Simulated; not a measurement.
**EuGa$_{2}$**

```xyz
3
Lattice="4.3450 0.0000 0.0000 -2.1725 3.7629 0.0000 0.0000 0.0000 4.5200" Properties=species:S:1:pos:R:3 pbc="T T T"
Eu    0.0000    0.0000    0.0000
Ga    0.0000    2.5086    2.2600
Ga    2.1725    1.2543    2.2600
```

Atom numbers follow the list: Eu1, Ga2, Ga3.

The cell is COD entry 1524294, as deposited and not checked against the literature; nothing was relaxed.

Where the f shell is localised, expect the real compound to differ from this run without U.

Other magnetic orders may lie lower; this is the state that the run reached.

No spin–orbit coupling, which matters for the heavy atoms here.

Levels of theory: DFT, PBE, all-electron LAPW, scalar-relativistic; DFT, PBE, PAW with the program's default frozen-core files, scalar-relativistic.

For LAPW: a Γ-centred 11×11×9 k mesh, Fermi–Dirac smearing of 0.05 eV, basis error target 0.5 meV/atom, spin-polarised from start moments Eu1 7 μB. PAW takes a cutoff of 420 eV at this cell. The runs share mesh, smearing and spin set-up. Values come from LAPW unless marked.

```yaml
Löwdin_charges_with_0.03_e_of_the_cell_spilling_out_of_the_atomic_basis_so_their_sizes_and_signs_hang_on_that_basis: Eu1 0.49, Ga2 -0.23 e
Volume_per_atom: 166.2 bohr³
```

**Question.** Band gap: what does the calculation give?

**Answer.** none: bands cross the Fermi level, a metal.

**Question.** Moments in the spheres: what does the calculation give?

**Answer.** Eu1 6.73, Ga2 -0.01 μB.

**Question.** Give the computed value. Moment of the cell.

**Answer.** 6.96 μB.

**Question.** Give the computed value. Density of states at the Fermi level (0.2 eV bin).

**Answer.** 2.82 states/eV per cell.

**Question.** Pressure at this cell: what does the calculation give?

**Answer.** -1.10 GPa.

**Question.** Give the computed value. Bader charges (from the PAW run).

**Answer.** Eu1 +1.27, Ga2 -0.63 e.

Of two timed runs behind this (inputs of 3 atoms), the shorter took 56 s of wall time and the longer 4.1 min, on one thread (processor not recorded). The program was a development build.
